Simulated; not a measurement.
Runs of the program on TiPt. Symmetry: Pm-3m, No. 221, cubic system. The conventional cell has a = 3.192 Å, b = 3.192 Å, c = 3.192 Å, α = 90.00°, β = 90.00°, γ = 90.00°. Pt (site symmetry m-3m) has 8 Ti at 2.76 Å as nearest neighbours. Ti (site symmetry m-3m) is surrounded by 8 Pt at 2.76 Å.

```csv
task,level,cell,k mesh,atoms under strain,gap on the mesh (eV),pressure (GPa),relaxed volume (Å³/atom)
relaxation of cell and atoms,revPBE+D3(BJ),relaxed,8 × 8 × 8,-,none,0.0,15.16
relaxation of cell and atoms,revPBE+D4,relaxed,8 × 8 × 8,-,none,0.0,15.70
relaxation of cell and atoms,BLYP+D3(BJ),relaxed,8 × 8 × 8,-,none,0.0,15.30
elastic constants,PBEsol,as given,6 × 6 × 6,relaxed,none,(a),-
```

Alike in all rows: potentials or basis built-in PAW; no spin polarisation; cutoff (eV) 420; smearing fermi-dirac 0.05 eV.

Task: Fill in the values left out.

Result: (a) -9.4.

Caveats: the PAW data sets come from PBE, with cores solved anew for the run's functional, which leaves a small shift of forces and pressure; the plane-wave basis is chosen anew once the cell has moved, so the energies of steps on either side of that aren't comparable (some runs); pairwise dispersion overbinds metals, which lowers pressure and volume (some runs); the cell is more than 3 GPa from zero pressure, which shifts response properties (some runs); the elastic tensor has a negative eigenvalue, so either the cell is unstable as it stands or the mesh is too thin (some runs).

A k mesh can miss the band edges, and the runs leave out spin-orbit coupling on Pt.

A gap of «none» marks a metal or a gap under the smearing width.

Wall-clock times with 2 atoms in the input: BLYP+D3(BJ) cell relaxation, 12 s; PBEsol elastic-constant run, 14 s; revPBE+D3(BJ) cell relaxation, 15 s; revPBE+D4 cell relaxation, 18 s. They ran on 2 threads of Intel Xeon at 2.5 GHz (Skylake/Cascade Lake). Launch command: `dft run input.yaml --threads 2 --pin off --max-ram 5632MiB --backend cpu --events-out ev --progress --plain --runs-dir out`. This isn't a like-for-like benchmark. The hosts were shared with other jobs. The program was a development build.
